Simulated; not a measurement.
# Cu3Sn (Fm-3m): notebook

Runs on Cu3Sn. Level: PBEsol. Tasks: single point.

All numbers are computed with an electronic-structure code; they aren't measurements. Logs are shortened: lines on timing, memory, paths and dates and some standing lists are left out, and cuts for length are marked.

## Step 1: The structure

Symmetry: Fm-3m, No. 225, cubic system. The conventional cell has a = 6.166 Å, b = 6.166 Å, c = 6.166 Å, α = 90.00°, β = 90.00°, γ = 90.00°. Around Sn (site symmetry m-3m) lie 8 Cu at 2.67 Å. Cu (site symmetry -43m) has 4 Sn at 2.67 Å and 4 Cu at 2.67 Å as nearest neighbours. Cu (site symmetry m-3m) has 8 Cu at 2.67 Å as nearest neighbours.

The cell comes from a database or a generator and needn't be the stable form of this composition.

## Step 2: Single point, PBEsol, 13.77 Å³/atom (volume scaled by 0.94)

The input, input.yaml:

```yaml
crystal:
  lattice:
    - [0.0, 3.0200884628, 3.0200884628]
    - [3.0200884628, 0.0, 3.0200884628]
    - [3.0200884628, 3.0200884628, 0.0]
  atoms:
    - { symbol: Sn, position: [0.0, 0.0, 0.0] }
    - { symbol: Cu, position: [0.25, 0.25, 0.25] }
    - { symbol: Cu, position: [0.75, 0.75, 0.75] }
    - { symbol: Cu, position: [0.5, 0.5, 0.5] }
kpoints:
  mp_grid: { grid: [8, 8, 8] }
scf:
  occupations: { method: fermi_dirac, width: 0.05 }
hamiltonian:
  xc: pbesol
  pseudopotentials: { kind: all_electron, lapw: { basis_error: 0.001 } }
output:
  forces: true
  stress: true
  eigenvalues: true
```

Potentials or basis: all-electron LAPW, scalar-relativistic.

Run with:

```console
dft run input.yaml --threads 2 --pin off --max-ram 8192MiB --backend cpu --events-out ev --progress --plain --runs-dir out
```

What it wrote:

```text
Warning: RAYON_NUM_THREADS=2 ignored (pool sized by the plan → 2); use --threads N
LAPW: plane waves up to 8.738 Å⁻¹, error target 1.0e-3 eV per atom; small_component_spin mean_spin; Cu in spheres of 1.285 Å, 19 of its electrons in bands, Dirac shells []; Sn in spheres of 1.330 Å, 22 of its electrons in bands, Dirac shells [] (how accurate: hamiltonian.pseudopotentials.lapw.basis_error, Limitations)
Engine: dft, aarch64-unknown-linux-gnu
Pseudopotentials: kind: all_electron
Pseudopotential: Sn, LAPW, valence charge 22, lapw/all_electron/scalar/gaussian/Sn, Koelling and Harmon's equation, gaussian nucleus
Pseudopotential: Cu, LAPW, valence charge 19, lapw/all_electron/scalar/gaussian/Cu, Koelling and Harmon's equation, gaussian nucleus
Functional definition: PBEsol
  exchange = pbesol_x
  correlation = pbesol_c
Crystal: 4 atoms, lattice volume = 55.092 Å³
Basis set: ecut = 290.89790365234927 eV, 609 PW (Γ), exchange–correlation at level 2
Bands: 48, of which v1, the nominal top of the filled ones, is band 40 counted from 1 (39 counted from 0)
Symmetry: 48 space group operations
Space group: Fm-3m (ITA 225), of the structure as read, at distance tolerance 3.8e-5 Å
k-points: 29 of 512
Non-local potential: Sn, projectors of the file, none
Non-local potential: Cu, projectors of the file, none
Initial density: superposition of atomic densities (chi_scale 0.1, normalization cell, long waves kept (reshape's long-wave potential 0.00 eV rms))
Initial wavefunctions: plane waves of lowest kinetic energy (no species holds an atomic orbital)
Functional: x = pbesol(κ = 0.804, μ = 0.12345679012345678), c = pbesol(β = 0.046)
iter 1 solved again at ethr=1.43e-3 eV; its pass at ethr=1.00e-1 eV (dr2=1.13e0 eV) is discarded
SCF iter   1: F=—  HF=-303011.616413 eV  |F-HF|=—  |Δ(HF+E_count)|=         —  Δρ=4.79e-2  dr2=1.13e0  ethr=1.43e-3  ⟨swp⟩=2.0  Hψ=9077  notcnv=0
preconditioner: auto → none  [insulator: Δε(μ)=0.140 eV  Ē_g=13.085 eV  σ=0.050 eV  W_gap=0.58  n_scr=14 (ndim 8)  ℏωp=34.3 eV  f_vac=0.000  D(μ)=1.17/eV (n_scr^D=8)  ε∞_Penn≈7.9]
SCF iter   2: F=—  HF=-303016.788668 eV  |F-HF|=—  |Δ(HF+E_count)|=    5.17e0  Δρ=4.34e-2  dr2=1.70e0  ethr=1.43e-3  ⟨swp⟩=3.0  Hψ=4935  notcnv=0
SCF iter   3: F=—  HF=-303009.455313 eV  |F-HF|=—  |Δ(HF+E_count)|=    7.33e0  Δρ=1.61e-2  dr2=2.75e-1  ethr=1.43e-3  ⟨swp⟩=2.9  Hψ=4218  notcnv=0
SCF iter   4: F=—  HF=-303008.630502 eV  |F-HF|=—  |Δ(HF+E_count)|=   8.25e-1  Δρ=1.00e-2  dr2=6.57e-2  ethr=3.48e-4  ⟨swp⟩=3.0  Hψ=4410  notcnv=0
SCF iter   5: F=—  HF=-303008.561353 eV  |F-HF|=—  |Δ(HF+E_count)|=   6.91e-2  Δρ=6.23e-3  dr2=2.87e-2  ethr=8.32e-5  ⟨swp⟩=2.0  Hψ=3983  notcnv=0
SCF iter   6: F=—  HF=-303008.521189 eV  |F-HF|=—  |Δ(HF+E_count)|=   4.02e-2  Δρ=2.78e-3  dr2=4.87e-3  ethr=3.64e-5  ⟨swp⟩=2.0  Hψ=3928  notcnv=0
iter 7 solved again at ethr=9.06e-9 eV; its pass at ethr=6.16e-6 eV (dr2=7.15e-6 eV) is discarded
SCF iter   7: F=—  HF=-303008.512720 eV  |F-HF|=—  |Δ(HF+E_count)|=   8.47e-3  Δρ=1.58e-4  dr2=7.18e-6  ethr=9.06e-9  ⟨swp⟩=2.9  Hψ=7010  notcnv=0
SCF iter   8: F=—  HF=-303008.512725 eV  |F-HF|=—  |Δ(HF+E_count)|=   4.81e-6  Δρ=7.70e-5  dr2=4.72e-6  ethr=9.06e-9  ⟨swp⟩=3.0  Hψ=4120  notcnv=0
SCF iter   9: F=—  HF=-303008.512718 eV  |F-HF|=—  |Δ(HF+E_count)|=   6.54e-6  Δρ=4.21e-5  dr2=1.44e-6  ethr=5.97e-9  ⟨swp⟩=2.0  Hψ=3918  notcnv=0
SCF iter  10: F=—  HF=-303008.512715 eV  |F-HF|=—  |Δ(HF+E_count)|=   2.98e-6  Δρ=9.39e-6  dr2=7.11e-8  ethr=1.82e-9  ⟨swp⟩=2.0  Hψ=3918  notcnv=0
SCF iter  11: F=-303008.512715 eV  HF=-303008.512715 eV  |F-HF|=9.31e-9  |Δ(HF+E_count)|=   1.45e-7  Δρ=1.05e-6  dr2=8.49e-10  ethr=9.00e-11  ⟨swp⟩=2.0  Hψ=3919  notcnv=0
SCF 1 converged in 11 iterations: F = -303008.512715 eV  dr2 = 8.49e-10
the search or the solves at the SCF's close seem to have found levels that the self-consistency loop had missed (the run counts 1). By its estimate they hold under 1e-12 electrons; where the run keeps them, the occupations were computed again with them
SCF converged after 11 iterations
Free energy (F): -303008.512715 eV
Harris-Foulkes:  -303008.512715 eV  (|F-HF|=9.31e-9)
Internal energy: -303008.501851 eV  (E = F + TS)
E sigma→0 (E₀):  -303008.507283 eV
Entropy (-TS):   -0.010864 eV (-2.716 meV/atom)
Fermi energy:    18.300217 eV
--- Per-component energies (eV) ---
  E_band       = -1635.340222
  E_kinetic    = 313990.219197
  E_xc         = -9835.737001
  E_electrostatic = -607162.984047  (all electrons and nuclei)
  E_smearing   = -0.010864  (= −TS)
  E_closure    = 0.000000  (closes the sum)
  E_atoms      = -302991.477373  (free atoms, spherical and without spin; not in F)
  Σ components = -303008.512715   (vs F -303008.512715, Δ=0.00e0)
  Basis errors (estimates in eV, not in F): energy 2.6e-4 per atom: plane waves 2.3e-4 (1.2e-4 summed), levels above the bands 7.0e-88, relativity 6.5e-9, radial functions 2.6e-5, core shells 2.1e-7; eigenvalues (radial functions only) 6.3e-7; not estimated: angular momenta, meshes, grids; target (lapw.basis_error) 1.0e-3; muffin-tin radii Cu 1.285 Å, Sn 1.330 Å
--- Forces (eV/Å), atoms counted from 1 ---
  atom   1  Sn    -0.00000000     0.00000000     0.00000000
  atom   2  Cu     0.00000000    -0.00000000    -0.00000000
  atom   3  Cu    -0.00000000     0.00000000     0.00000000
  atom   4  Cu     0.00000000    -0.00000000    -0.00000000
  max |Σ_I F_I| component: 1.16e-18 eV/Å
--- Stress (GPa, compression-positive) ---
        1.031697       0.000000      -0.000000
        0.000000       1.031697      -0.000000
       -0.000000      -0.000000       1.031697
  P = ⅓ Tr σ = 1.0317 GPa (10.317 kbar)
--- Band table (eV; the first three rows and the last of 29) ---
  k-point 0: bands = ["-111.2284", "-94.7823", "-94.7811", "-94.3265", "-67.0672", "-67.0672", "-67.0672", "-52.3197", "-52.3197", "-52.3197", "-52.3141", "-52.3141", "-52.3141", "-51.8637", "-51.8637", "-51.8637", "-3.4738", "-3.4738", "-3.4738", "-3.4174", "-3.4174", "6.4152", "13.3577", "13.3577", "13.3577", "13.6922", "13.6922", "14.4503", "14.4503", "14.4503", "15.3070", "15.3070", "15.3070", "15.3518", "15.3518", "15.5859", "15.5859", "19.9697", "20.5891", "20.5891", "20.5891", "21.6658", "21.6658", "21.6658", "22.4669", "23.3939", "23.3939", "23.3939"]
  k-point 1: bands = ["-111.2284", "-94.7822", "-94.7812", "-94.3265", "-67.0672", "-67.0672", "-67.0672", "-52.3196", "-52.3195", "-52.3195", "-52.3144", "-52.3144", "-52.3142", "-51.8638", "-51.8637", "-51.8637", "-3.4739", "-3.4722", "-3.4722", "-3.4169", "-3.4169", "6.6091", "13.1818", "13.3429", "13.3429", "13.7793", "13.7793", "14.4267", "14.4267", "14.4485", "15.1050", "15.1660", "15.1660", "15.4399", "15.4399", "15.5718", "15.5718", "18.5367", "20.1597", "20.1597", "20.3475", "22.0267", "22.0267", "22.1438", "22.9272", "23.3673", "23.3673", "24.7740"]
  k-point 2: bands = ["-111.2284", "-94.7821", "-94.7813", "-94.3265", "-67.0672", "-67.0672", "-67.0672", "-52.3192", "-52.3189", "-52.3189", "-52.3150", "-52.3150", "-52.3146", "-51.8639", "-51.8636", "-51.8636", "-3.4740", "-3.4686", "-3.4686", "-3.4153", "-3.4153", "7.1758", "12.5490", "13.3488", "13.3488", "13.9541", "13.9541", "14.2942", "14.3757", "14.3757", "14.7863", "14.9698", "14.9698", "15.4713", "15.4713", "15.5640", "15.5640", "16.9921", "19.7201", "19.7201", "20.0065", "21.5506", "21.5506", "22.3043", "23.7921", "24.4752", "24.4752", "28.0068"]
  k-point 28: bands = ["-111.2284", "-94.7817", "-94.7817", "-94.3265", "-67.0673", "-67.0672", "-67.0672", "-52.3216", "-52.3204", "-52.3171", "-52.3171", "-52.3128", "-52.3127", "-51.8639", "-51.8639", "-51.8633", "-3.4704", "-3.4704", "-3.4514", "-3.4223", "-3.4081", "9.5075", "12.0588", "12.0588", "12.8527", "13.9314", "14.2128", "14.2128", "14.2903", "14.5065", "14.5065", "14.8464", "14.8853", "15.4840", "15.4840", "15.5242", "15.5824", "15.7348", "15.7348", "15.7568", "22.1715", "22.3745", "22.8943", "22.8943", "28.8505", "28.8505", "29.5138", "30.1359"]
```

Run time: 14 s. Hardware: 2 threads of Arm Neoverse V2, shared host; peak memory 0.47 GiB.

What came out:

- Free energy: -303008.5127 eV
- Pressure: 1.0 GPa
- Band gap on the k mesh: none (metal or under the smearing width)

## Step 3: Single point, PBEsol, 14.07 Å³/atom (volume scaled by 0.96)

input.yaml, as its differences from that of step 2:

```diff
@@ -2,5 +2,5 @@
   lattice:
-    - [0.0, 3.0200884628, 3.0200884628]
-    - [3.0200884628, 0.0, 3.0200884628]
-    - [3.0200884628, 3.0200884628, 0.0]
+    - [0.0, 3.0413573922, 3.0413573922]
+    - [3.0413573922, 0.0, 3.0413573922]
+    - [3.0413573922, 3.0413573922, 0.0]
   atoms:
```

Potentials or basis: all-electron LAPW, scalar-relativistic.

Run with:

```console
dft run input.yaml --threads 2 --pin off --max-ram 8192MiB --backend cpu --events-out ev --progress --plain --runs-dir out
```

Wall time 14 s (2 threads of Arm Neoverse V2, shared host); peak memory 0.48 GiB.

It converged, with:

```
Free energy            : -303008.5102 eV
Pressure               : -1.6 GPa
Band gap on the k mesh : none (metal or under the smearing width)
```

## Step 4: Single point, PBEsol, 14.36 Å³/atom (volume scaled by 0.98)

input.yaml, as its differences from that of step 3:

```diff
@@ -2,5 +2,5 @@
   lattice:
-    - [0.0, 3.0413573922, 3.0413573922]
-    - [3.0413573922, 0.0, 3.0413573922]
-    - [3.0413573922, 3.0413573922, 0.0]
+    - [0.0, 3.0623329336, 3.0623329336]
+    - [3.0623329336, 0.0, 3.0623329336]
+    - [3.0623329336, 3.0623329336, 0.0]
   atoms:
```

Run with:

```console
dft run input.yaml --threads 2 --pin off --max-ram 8192MiB --backend cpu --events-out ev --progress --plain --runs-dir out
```

Wall time 14 s (2 threads of Arm Neoverse V2, shared host); peak memory 0.48 GiB.

It converged, with:

```yaml
Free_energy: -303008.4894 eV
Pressure: -4.0 GPa
Band_gap_on_the_k_mesh: none (metal or under the smearing width)
```

## Step 5: Single point, PBEsol, 14.65 Å³/atom

input.yaml, as its differences from that of step 4:

```diff
@@ -2,5 +2,5 @@
   lattice:
-    - [0.0, 3.0623329336, 3.0623329336]
-    - [3.0623329336, 0.0, 3.0623329336]
-    - [3.0623329336, 3.0623329336, 0.0]
+    - [0.0, 3.083025, 3.083025]
+    - [3.083025, 0.0, 3.083025]
+    - [3.083025, 3.083025, 0.0]
   atoms:
```

Run with:

```console
dft run input.yaml --threads 2 --pin off --max-ram 8192MiB --backend cpu --events-out ev --progress --plain --runs-dir out
```

Wall time 14 s (2 threads of Arm Neoverse V2, shared host); peak memory 0.47 GiB.

Results (log left out):

| Item | Value |
| --- | --- |
| Free energy | -303008.4524 eV |
| Pressure | -6.1 GPa |
| Band gap on the k mesh | none (metal or under the smearing width) |

## Step 6: Single point, PBEsol, 14.95 Å³/atom (volume scaled by 1.02)

input.yaml, as its differences from that of step 5:

```diff
@@ -2,5 +2,5 @@
   lattice:
-    - [0.0, 3.083025, 3.083025]
-    - [3.083025, 0.0, 3.083025]
-    - [3.083025, 3.083025, 0.0]
+    - [0.0, 3.1034429791, 3.1034429791]
+    - [3.1034429791, 0.0, 3.1034429791]
+    - [3.1034429791, 3.1034429791, 0.0]
   atoms:
```

Potentials or basis: all-electron LAPW, scalar-relativistic.

Run with:

```console
dft run input.yaml --threads 2 --pin off --max-ram 8192MiB --backend cpu --events-out ev --progress --plain --runs-dir out
```

Run time: 13 s. Hardware: 2 threads of Arm Neoverse V2, shared host; peak memory 0.46 GiB.

It converged, with:

```yaml
Free_energy: -303008.4013 eV
Pressure: -7.9 GPa
Band_gap_on_the_k_mesh: none (metal or under the smearing width)
```

## Step 7: Single point, PBEsol, 15.24 Å³/atom (volume scaled by 1.04)

input.yaml, as its differences from that of step 6:

```diff
@@ -2,5 +2,5 @@
   lattice:
-    - [0.0, 3.1034429791, 3.1034429791]
-    - [3.1034429791, 0.0, 3.1034429791]
-    - [3.1034429791, 3.1034429791, 0.0]
+    - [0.0, 3.123595771, 3.123595771]
+    - [3.123595771, 0.0, 3.123595771]
+    - [3.123595771, 3.123595771, 0.0]
   atoms:
```

Run with:

```console
dft run input.yaml --threads 2 --pin off --max-ram 8192MiB --backend cpu --events-out ev --progress --plain --runs-dir out
```

Wall time 13 s (2 threads of Arm Neoverse V2, shared host); peak memory 0.46 GiB.

Results (log left out):

```
Free energy            : -303008.3379 eV
Pressure               : -9.4 GPa
Band gap on the k mesh : none (metal or under the smearing width)
```

## Step 8: Single point, PBEsol, 15.53 Å³/atom (volume scaled by 1.06)

input.yaml, as its differences from that of step 7:

```diff
@@ -2,5 +2,5 @@
   lattice:
-    - [0.0, 3.123595771, 3.123595771]
-    - [3.123595771, 0.0, 3.123595771]
-    - [3.123595771, 3.123595771, 0.0]
+    - [0.0, 3.1434918218, 3.1434918218]
+    - [3.1434918218, 0.0, 3.1434918218]
+    - [3.1434918218, 3.1434918218, 0.0]
   atoms:
```

Run with:

```console
dft run input.yaml --threads 2 --pin off --max-ram 8192MiB --backend cpu --events-out ev --progress --plain --runs-dir out
```

It took 14 s on 2 threads of Arm Neoverse V2, shared host; peak memory 0.46 GiB.

Results (log left out):

```yaml
Free_energy: -303008.2637 eV
Pressure: -10.8 GPa
Band_gap_on_the_k_mesh: none (metal or under the smearing width)
```
